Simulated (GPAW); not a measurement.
## WN2 in GPAW: convergence with plane-wave cutoff (eV)

The system is WN2.

```
W N
1.0
     2.91641    0.00000    0.00000
    -1.45821    2.52569    0.00000
     0.00000    0.00000    3.90111
W N
1 2
Direct
  0.66667 0.33333 0.50000
  0.00000 0.00000 0.18175
  0.00000 0.00000 0.81825
```

The cell comes from a database or a generator and needn't be the stable form of this composition.

| Quantity | Value |
| --- | --- |
| Program | GPAW 26.7.0 |
| Task | convergence study |
| Functional | RPBE |
| Potentials or basis | the program's PAW data sets (release 1.2.1) made for this functional |
| Cutoff | 300 eV |
| Basis | pw |
| k mesh | 6 × 6 × 4 |
| Occupations | fermi-dirac, width 0.05 eV |
| Spin | no spin polarisation |

These are the settings of the first run; the series varies plane-wave cutoff (eV), with any setting tied to it.

Hardware: 1 thread of Arm Neoverse V2, with other jobs on the host.

Problem. The values tried are 300, 350, 400, 500, 600, 700, 800, 1000, 1200, loosest first. From which on does the gap on the mesh stay within 0.01 eV of the tightest run that finished?

Solution. From 600 on.

| plane-wave cutoff (eV) | energy less the tightest run, at zero smearing (meV/atom) | pressure (GPa) | largest force (eV/Å) | gap on the mesh (eV) | SCF cycles | CPU time (s) | peak memory (GiB) |
| --- | --- | --- | --- | --- | --- | --- | --- |
| 300 | 3364.49 | -87.93 | 1.734 | 0.949 | 10 | 4.8 | 0.13 |
| 350 | 2055.53 | -67.47 | 0.249 | 1.152 | 10 | 6.1 | 0.13 |
| 400 | 1231.78 | -46.99 | 0.519 | 1.158 | 10 | 6.4 | 0.13 |
| 500 | 403.31 | -16.26 | 0.051 | 1.231 | 10 | 7.8 | 0.14 |
| 600 | 114.13 | -0.43 | 0.060 | 1.261 | 10 | 11 | 0.15 |
| 700 | 29.24 | 5.99 | 0.068 | 1.265 | 10 | 12 | 0.15 |
| 800 | 7.41 | 8.16 | 0.084 | 1.267 | 10 | 13 | 0.16 |
| 1000 | 0.90 | 8.98 | 0.080 | 1.267 | 10 | 21 | 0.19 |
| 1200 | 0.00 | 9.01 | 0.079 | 1.266 | 10 | 23 | 0.2 |

Against the tightest run, the energy stays within 1 meV/atom from 1000 on; the pressure stays within 0.1 GPa from 1000 on; the largest force stays within 0.005 eV/Å from 800 on. The tightest run that finished is the yardstick and may itself not be fully converged.

Caveat, for the tightest run too: the k mesh is coarse; spin-orbit coupling is left out, which moves the levels of the heavy elements.
